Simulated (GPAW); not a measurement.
The system is BP.

```
P B
1.0
     0.00000    2.26900    2.26900
     2.26900    0.00000    2.26900
     2.26900    2.26900    0.00000
P B
1 1
Direct
  0.75000 0.75000 0.75000
  0.00000 0.00000 0.00000
```

- Program: GPAW 26.7.0
- Task: relaxation of cell and atoms
- Functional: PBEsol
- Dispersion: D4
- Potentials or basis: PAW data sets generated in the run's folder for this functional
- Cutoff: 800 eV
- Basis: pw
- k mesh: 10 × 10 × 10
- Occupations: fermi-dirac, width 0.05 eV
- Spin: no spin polarisation

At the start: pressure -4.5 GPa; volume 11.68 Å³/atom.

Task: Where does the relaxation end?

Result: Over 3 steps the energy falls by 4.1 meV/atom and the volume is 11.37 Å³/atom (-2.7 %); space group F-43m (No. 216, to 0.05 Å).

Step by step:
| step | energy change (eV) | largest force (eV/Å) | pressure (GPa) | volume (Å³) |
| --- | --- | --- | --- | --- |
| 1 | 0.0000 | 0.0000 | -4.46 | 23.36 |
| 2 | -0.0038 | 0.0000 | -3.35 | 23.20 |
| 3 | -0.0083 | 0.0000 | 0.09 | 22.73 |

Final structure:
```
P B
1.0
     0.00000    2.24836    2.24836
     2.24836    0.00000    2.24836
     2.24836    2.24836    0.00000
P B
1 1
Direct
  0.75000 0.75000 0.75000
  0.00000 0.00000 0.00000
```

Caveat: the real-space grid changes only in steps as the cell moves.

Cost: the PBEsol+D4 cell relaxation behind this (2 atoms in its input) took 80 s on one thread of Arm Neoverse V1. The host was shared, so the time is rough.
